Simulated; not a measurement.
# Zn2SeS (R3m): settings compared, part 2 of 2

## (5) Projected density of states, HSE06

input.yaml

```yaml
crystal:
  lattice:
    - [1.9537496344, 1.1279978773, 6.383653157]
    - [-1.9537496344, 1.1279978773, 6.383653157]
    - [0.0, -2.2559957547, 6.383653157]
  atoms:
    - { symbol: Se, position: [0.62452694, 0.62452694, 0.62452694] }
    - { symbol: Zn, position: [0.49637739, 0.49637739, 0.49637739] }
    - { symbol: Zn, position: [0.00374386, 0.00374386, 0.00374386] }
    - { symbol: S, position: [0.12535081, 0.12535081, 0.12535081] }
hamiltonian:
  xc: hse06
  pseudopotentials: { kind: paw }
kpoints:
  mp_grid: { grid: [5, 5, 5] }
scf:
  occupations: { method: fermi_dirac, width: 0.05 }
  n_extra_bands: 10
output:
  forces: true
  stress: true
  eigenvalues: true
  dos: { projected: true, de: 0.05 }
```

Launch:

```
$ dft run input.yaml --threads 2 --pin off --max-ram 5632MiB --backend cpu --events-out ev --progress --plain --runs-dir out
```

Wall time 48 s (2 threads of Intel Xeon 6975P-C (Granite Rapids), shared host); peak memory 2.5 GiB.

Results (log left out):

```yaml
Free_energy: -13014.5185 eV
Pressure: 1.5 GPa
Largest_force: 0.035 eV/Å
Band_gap_on_the_k_mesh: 2.63 eV, direct
```

Forces in eV/Å, atoms in the order of the input:
```
Se   0.000  0.000 -0.035
Zn   0.000  0.000  0.011
Zn   0.000  0.000 -0.004
S    0.000  0.000  0.028
```

Levels at points of the mesh, in eV from the valence-band top:
| k point | band 21 | band 22 | band 23 | band 24 | band 25 | band 26 |
| --- | --- | --- | --- | --- | --- | --- |
| (0.00, 0.00, 0.00) | -0.23 | 0.00 | 0.00 | 2.63 | 3.99 | 7.09 |

States per cell in windows of 0.5 eV (zero at the valence-band top; states under -8 eV left out):
```csv
from (eV),total,Zn 3d,Se 4p,S 3p,Zn 4s,S 3s,Se 4s
-8.0,9.70,9.45,0.05,0.03,0.05,0.06,0.06
-7.5,0.00,0.00,0.00,0.00,0.00,0.00,0.00
-7.0,0.00,0.00,0.00,0.00,0.00,0.00,0.00
-6.5,0.00,0.00,0.00,0.00,0.00,0.00,0.00
-6.0,0.02,0.00,0.01,0.01,0.00,0.00,0.00
-5.5,1.66,0.06,0.44,0.69,0.42,0.02,0.02
-5.0,1.07,0.06,0.37,0.32,0.25,0.02,0.03
-4.5,0.53,0.04,0.15,0.20,0.09,0.02,0.02
-4.0,0.27,0.02,0.06,0.12,0.04,0.01,0.01
-3.5,1.14,0.05,0.33,0.66,0.04,0.01,0.01
-3.0,1.27,0.06,0.47,0.65,0.04,0.01,0.01
-2.5,1.99,0.08,0.80,0.97,0.04,0.01,0.01
-2.0,1.48,0.07,0.69,0.65,0.02,0.00,0.01
-1.5,1.56,0.07,0.95,0.48,0.01,0.00,0.00
-1.0,0.73,0.03,0.51,0.17,0.00,0.00,0.00
-0.5,0.27,0.01,0.21,0.04,0.00,0.00,0.00
0.0,0.00,0.00,0.00,0.00,0.00,0.00,0.00
0.5,0.00,0.00,0.00,0.00,0.00,0.00,0.00
1.0,0.00,0.00,0.00,0.00,0.00,0.00,0.00
1.5,0.00,0.00,0.00,0.00,0.00,0.00,0.00
2.0,0.00,0.00,0.00,0.00,0.00,0.00,0.00
2.5,0.00,0.00,0.00,0.00,0.00,0.00,0.00
3.0,0.02,0.00,0.00,0.00,0.01,0.00,0.00
3.5,0.07,0.00,0.00,0.01,0.04,0.01,0.00
4.0,0.48,0.00,0.02,0.04,0.19,0.03,0.02
4.5,1.30,0.00,0.07,0.11,0.43,0.04,0.03
5.0,1.56,0.00,0.11,0.11,0.47,0.02,0.03
5.5,1.06,0.00,0.08,0.07,0.26,0.01,0.01
6.0,1.13,0.00,0.09,0.11,0.33,0.01,0.01
6.5,0.74,0.00,0.05,0.03,0.13,0.00,0.00
7.0,1.62,0.00,0.09,0.04,0.19,0.00,0.01
7.5,1.12,0.00,0.02,0.01,0.02,0.00,0.00
```

Caveat: odd divisions of the mesh miss points on the zone boundary, where band edges often lie, so the gap on the mesh can be too wide; the PAW data sets come from PBE, with cores solved anew for the run's functional, which leaves a small shift of forces and pressure; the density of states is complete only up to the lowest level of the last band computed; the thresholds are loose for stress.

## (6) Projected density of states, PBE0

input.yaml: that of step 5 with these lines changed.

```diff
@@ -11,3 +11,3 @@
 hamiltonian:
-  xc: hse06
+  xc: pbe0
   pseudopotentials: { kind: paw }
```

Potentials or basis: built-in PAW.

Launch:

```
$ dft run input.yaml --threads 2 --pin off --max-ram 5632MiB --backend cpu --events-out ev --progress --plain --runs-dir out
```

The log of the run:

```text
Warning: output.stress: scf.convergence.dr2_threshold = 1e-7 eV (the SCF's general default) is looser than the 4e-10 eV advised for a printed stress (1e-10 eV for each atom of the cell: 4). What an SCF threshold leaves in a stress goes as its square root, and in the free energy as the threshold itself, and one threshold admits the most on a small cell: of the crystals measured, under no hybrid functional and no lock of the moments, on runs that ended without the residual-converged pass, on stresses that held no estimate of that error, the worst erred by over 100 MPa in a component at 1e-7 eV an atom and by under 5 at 1e-10. Set scf.convergence.dr2_threshold to 4e-10 eV or tighter. The threshold is an SCF's pass mark: one that does not reach it within its budget of iterations ends unconverged, or closes short of it on a stop that the run arms, and scf.convergence.dr2_threshold's page says what that costs each kind of run
Warning: output.stress: scf.exx.energy_threshold = 1e-6 eV is looser than the 4e-8 eV advised for a stress under a hybrid functional (1e-8 eV for each atom of the cell: 4). Every SCF of the exchange loop can meet its threshold on dr2 while the loop round them stops early: no threshold on dr2 bounds what that leaves in the stress. Set scf.exx.energy_threshold to 4e-8 eV or tighter. The threshold is the loop's pass mark: a loop that does not reach it within its budget of cycles ends unconverged, and scf.exx.energy_threshold's page has the law
Warning: RAYON_NUM_THREADS=2 ignored (pool sized by the plan → 2); use --threads N
basis.fft_grid_basis auto: the FFT boxes are laid along the combinations [[1, 0, -1], [0, 1, -1], [0, 0, 1]] of the cell's own vectors, 3.907, 3.907 and 6.771 Å long. The dense box has 27×27×48 points. Along the cell's own vectors, as sized, it would have 48×48×48, 3.16 times as many. Of the 6 symmetry operations that the crystal satisfies within crystal.symmetry.tolerance (time reversal apart; of a slab, those that keep its plane) the dense box along the cell's own vectors carries 6, and the one as laid loses 4 of those. basis.fft_grid_basis: typed keeps the cell's own vectors: state it where this run's energies or levels are differenced outside the engine with another run's, or held beside a run that keeps those vectors.
scf.n_extra_bands = 10 over 23 filled bands (N_el = 46.0): the run solves 33 bands
Engine: dft, x86_64-unknown-linux-gnu
Pseudopotentials: kind: paw
Pseudopotential: Se, paw, valence charge 16, recommended cutoff 420 eV (normal), Se.paw
Pseudopotential: Zn, paw, valence charge 12, recommended cutoff 420 eV (normal), Zn.paw
Pseudopotential: S, paw, valence charge 6, recommended cutoff 420 eV (normal), S.paw
Functional definition: PBE0
  parameter a = 0.25
  parameter kappa = 0.804
  parameter beta = 0.06672455060314922
  exchange = (1 - a)*pbe_x(kappa = kappa, mu = beta*pi^2/3) + a*exact_x
  correlation = pbe_c(beta = beta)
Crystal: 4 atoms, lattice volume = 84.411 Å³
Basis set: ecut = 420 eV, 1701 PW (Γ), FFT grids on a1−a3, a2−a3, a3, exchange–correlation on 54×54×96 points (8 copies of the dense FFT grid, shifted against one another)
Bands: 33, of which v1, the nominal top of the filled ones, is band 23 counted from 1 (22 counted from 0)
Symmetry: 6 space group operations
Space group: R3m (ITA 160), of the structure as read, at distance tolerance 4.4e-5 Å
[... 59 lines left out ...]
  E_hartree    = 3016.918139
  E_xc         = -365.032339
  E_vxc        = -223.340494  (∫ρ·V_xc dr)
  E_exx        = -182.475788  (= α·E_x^exact, valence–valence)
  E_paw        = -6104.360139  (= ΣΔE_a)
  E_vpaw       = -430.380096  (= ΣTr[D̂ρ^β])
  E_aug_tail   = -0.001285  (compensation charges beyond the density's cutoff)
  E_ewald      = -3865.634553
  E_core_change = -0.022424  (= ΣΔE_core)
  E_smearing   = -0.000000  (= −TS)
  E_closure    = -0.000002  (closes the sum)
  Σ components = -13014.790644   (vs F -13014.790644, Δ=-1.82e-12)
--- Forces (eV/Å), atoms counted from 1 ---
  atom   1  Se     0.00000000     0.00000000    -0.03361650
  atom   2  Zn     0.00000000    -0.00000000     0.01040766
  atom   3  Zn     0.00000000     0.00000000    -0.00327578
  atom   4  S      0.00000000    -0.00000000     0.02656026
  max |Σ_I F_I| component: 7.56e-5 eV/Å
--- Stress (GPa, compression-positive) ---
        1.267020       0.000000       0.000000
        0.000000       1.267020       0.000000
        0.000000       0.000000       1.207576
  P = ⅓ Tr σ = 1.2472 GPa (12.472 kbar)
--- Band table (eV; the first three rows and the last of 19) ---
  k-point 0: bands = ["-44.7810", "-44.7763", "-44.7763", "-44.7674", "-44.7674", "-9.1044", "-8.1501", "-2.8635", "-2.8635", "-2.8202", "-2.6720", "-2.6720", "-2.4818", "-2.4818", "-2.3561", "-2.3561", "-2.2166", "-0.3378", "4.2280", "4.2280", "5.3256", "5.5467", "5.5467", "8.8212", "10.2169", "13.3507", "13.3507", "13.4054", "13.9333", "13.9333", "16.0519", "18.3121", "18.9864"]
  k-point 1: bands = ["-44.7809", "-44.7763", "-44.7763", "-44.7674", "-44.7673", "-8.8375", "-8.0232", "-2.8287", "-2.8114", "-2.7795", "-2.6580", "-2.6253", "-2.5004", "-2.4822", "-2.3902", "-2.3564", "-2.1663", "0.0679", "2.6667", "3.4545", "3.8474", "4.8287", "4.9441", "10.4679", "11.5358", "12.6203", "13.3029", "14.2872", "14.3154", "15.0740", "15.8941", "16.8603", "18.7542"]
  k-point 2: bands = ["-44.7809", "-44.7763", "-44.7763", "-44.7673", "-44.7671", "-8.2850", "-7.8695", "-2.7621", "-2.7249", "-2.6812", "-2.5740", "-2.5655", "-2.4979", "-2.4740", "-2.3587", "-2.3398", "-2.0925", "0.2701", "1.0263", "2.0347", "3.3276", "3.5137", "4.1357", "11.0304", "11.4233", "12.7184", "13.5682", "14.5653", "15.5625", "15.8532", "16.3017", "17.6401", "18.6064"]
  k-point 18: bands = ["-44.7809", "-44.7763", "-44.7763", "-44.7674", "-44.7673", "-8.5637", "-8.3463", "-2.8176", "-2.7977", "-2.7223", "-2.6556", "-2.6263", "-2.5763", "-2.4970", "-2.4842", "-2.3558", "-2.3555", "1.5772", "2.0673", "3.2905", "3.8425", "4.0534", "4.9429", "11.2254", "11.6983", "11.9620", "13.5346", "13.9741", "14.4597", "14.9428", "15.5154", "16.7652", "17.0496"]
```

Wall time 57 s (2 threads of Intel Xeon 6975P-C (Granite Rapids), shared host); peak memory 2.4 GiB.

What came out:

```yaml
Free_energy: -13014.7906 eV
Pressure: 1.2 GPa
Largest_force: 0.034 eV/Å
Band_gap_on_the_k_mesh: 3.27 eV, direct
```

Forces in eV/Å, atoms in the order of the input:
```
Se   0.000  0.000 -0.034
Zn   0.000  0.000  0.010
Zn   0.000  0.000 -0.003
S    0.000  0.000  0.027
```

Levels at points of the mesh, in eV from the valence-band top:
| k point | band 21 | band 22 | band 23 | band 24 | band 25 | band 26 |
| --- | --- | --- | --- | --- | --- | --- |
| (0.00, 0.00, 0.00) | -0.22 | 0.00 | 0.00 | 3.27 | 4.67 | 7.80 |

States per cell in windows of 1 eV (zero at the valence-band top; states under -8 eV left out):
```tsv
from (eV)	total	Zn 3d	Se 4p	S 3p	Zn 4s	S 3s	Se 4s
-8.0	6.93	6.71	0.04	0.03	0.04	0.06	0.05
-7.0	0.00	0.00	0.00	0.00	0.00	0.00	0.00
-6.0	1.89	0.07	0.52	0.76	0.48	0.02	0.02
-5.0	1.45	0.10	0.47	0.48	0.30	0.04	0.04
-4.0	1.47	0.08	0.42	0.82	0.07	0.02	0.02
-3.0	3.25	0.14	1.28	1.61	0.07	0.01	0.02
-2.0	2.98	0.13	1.62	1.09	0.02	0.01	0.01
-1.0	0.97	0.05	0.69	0.20	0.00	0.00	0.00
0.0	0.00	0.00	0.00	0.00	0.00	0.00	0.00
1.0	0.00	0.00	0.00	0.00	0.00	0.00	0.00
2.0	0.00	0.00	0.00	0.00	0.00	0.00	0.00
3.0	0.01	0.00	0.00	0.00	0.01	0.00	0.00
4.0	0.31	0.00	0.02	0.02	0.14	0.03	0.01
5.0	2.48	0.00	0.15	0.19	0.80	0.07	0.06
6.0	2.32	0.00	0.18	0.17	0.61	0.02	0.03
7.0	2.56	0.00	0.17	0.12	0.46	0.01	0.01
```

Caveat: odd divisions of the mesh miss points on the zone boundary, where band edges often lie, so the gap on the mesh can be too wide; the PAW data sets come from PBE, with cores solved anew for the run's functional, which leaves a small shift of forces and pressure; the density of states is complete only up to the lowest level of the last band computed; the thresholds are loose for stress.

## (7) Projected density of states, r2SCAN0

input.yaml: that of step 6 with these lines changed.

```diff
@@ -11,3 +11,3 @@
 hamiltonian:
-  xc: pbe0
+  xc: r2scan0
   pseudopotentials: { kind: paw }
```

Launch:

```
$ dft run input.yaml --threads 2 --pin off --max-ram 5632MiB --backend cpu --events-out ev --progress --plain --runs-dir out
```

It took 74 s on 2 threads of Intel Xeon 6975P-C (Granite Rapids), shared host; peak memory 3.4 GiB.

The run converged. Its results:

- Free energy: -13035.3175 eV
- Pressure: 0.1 GPa
- Largest force: 0.024 eV/Å
- Band gap on the k mesh: 3.62 eV, direct

Forces in eV/Å, atoms in the order of the input:
```
Se   0.000  0.000 -0.020
Zn   0.000  0.000  0.024
Zn   0.000  0.000 -0.020
S    0.000  0.000  0.016
```

Levels at points of the mesh, in eV from the valence-band top:
| k point | band 19 | band 20 | band 21 | band 22 | band 23 | band 24 | band 25 | band 26 | band 27 | band 28 |
| --- | --- | --- | --- | --- | --- | --- | --- | --- | --- | --- |
| (0.00, 0.00, 0.00) | -1.33 | -1.33 | -0.22 | 0.00 | 0.00 | 3.62 | 5.00 | 8.13 | 8.13 | 8.19 |

States per cell in windows of 1 eV (zero at the valence-band top; states under -8 eV left out):
| from (eV) | total | S 3p | Se 4p | Zn 3d | Zn 4s | S 3s | Se 4s |
| --- | --- | --- | --- | --- | --- | --- | --- |
| -8.0 | 2.89 | 0.01 | 0.01 | 2.73 | 0.03 | 0.05 | 0.05 |
| -7.0 | 0.00 | 0.00 | 0.00 | 0.00 | 0.00 | 0.00 | 0.00 |
| -6.0 | 1.91 | 0.78 | 0.53 | 0.07 | 0.47 | 0.02 | 0.02 |
| -5.0 | 1.43 | 0.48 | 0.47 | 0.09 | 0.28 | 0.04 | 0.04 |
| -4.0 | 1.49 | 0.83 | 0.43 | 0.07 | 0.07 | 0.02 | 0.02 |
| -3.0 | 3.23 | 1.60 | 1.28 | 0.14 | 0.07 | 0.01 | 0.02 |
| -2.0 | 2.97 | 1.09 | 1.62 | 0.13 | 0.02 | 0.01 | 0.01 |
| -1.0 | 0.98 | 0.20 | 0.70 | 0.05 | 0.00 | 0.00 | 0.00 |
| 0.0 | 0.00 | 0.00 | 0.00 | 0.00 | 0.00 | 0.00 | 0.00 |
| 1.0 | 0.00 | 0.00 | 0.00 | 0.00 | 0.00 | 0.00 | 0.00 |
| 2.0 | 0.00 | 0.00 | 0.00 | 0.00 | 0.00 | 0.00 | 0.00 |
| 3.0 | 0.00 | 0.00 | 0.00 | 0.00 | 0.00 | 0.00 | 0.00 |
| 4.0 | 0.09 | 0.01 | 0.00 | 0.00 | 0.05 | 0.01 | 0.01 |
| 5.0 | 1.81 | 0.13 | 0.09 | 0.00 | 0.60 | 0.07 | 0.05 |
| 6.0 | 2.59 | 0.17 | 0.18 | 0.00 | 0.71 | 0.03 | 0.04 |
| 7.0 | 1.82 | 0.14 | 0.13 | 0.00 | 0.47 | 0.01 | 0.01 |

Caveat: odd divisions of the mesh miss points on the zone boundary, where band edges often lie, so the gap on the mesh can be too wide; the PAW data sets come from PBE, with cores solved anew for the run's functional, which leaves a small shift of forces and pressure; the density of states is complete only up to the lowest level of the last band computed; the thresholds are loose for stress.

## (8) Overview

| level | cutoff (eV) | gap on the mesh (eV) | pressure (GPa) | largest force (eV/Å) |
| --- | --- | --- | --- | --- |
| LDA | 420 | 1.24 | -3.6 | 0.02 |
| PBEsol | 420 | 1.37 | -1.1 | 0.02 |
| r2SCAN | 500 | 2.04 | 0.1 | 0.02 |
| HSE06 | 420 | 2.63 | 1.5 | 0.03 |
| PBE0 | 420 | 3.27 | 1.2 | 0.03 |
| r2SCAN0 | 500 | 3.62 | 0.1 | 0.02 |

Alike in all rows: task projected density of states; potentials or basis built-in PAW; no spin polarisation; cell as given; k mesh 5 × 5 × 5; smearing fermi-dirac 0.05 eV.

On the cell as given the gap runs from 1.24 eV (LDA) to 3.62 eV (r2SCAN0). The pressure there spans -3.6 GPa (LDA) to 1.5 GPa (HSE06); a positive pressure means that this level wants a larger cell, a negative one a smaller.

Caveats: odd divisions of the mesh miss points on the zone boundary, where band edges often lie, so the gap on the mesh can be too wide; the PAW data sets come from PBE, with cores solved anew for the run's functional, which leaves a small shift of forces and pressure; the density of states is complete only up to the lowest level of the last band computed; the thresholds are loose for stress (some runs).

Total energies depend on the potentials used, so only differences within one code and one set of settings carry meaning.
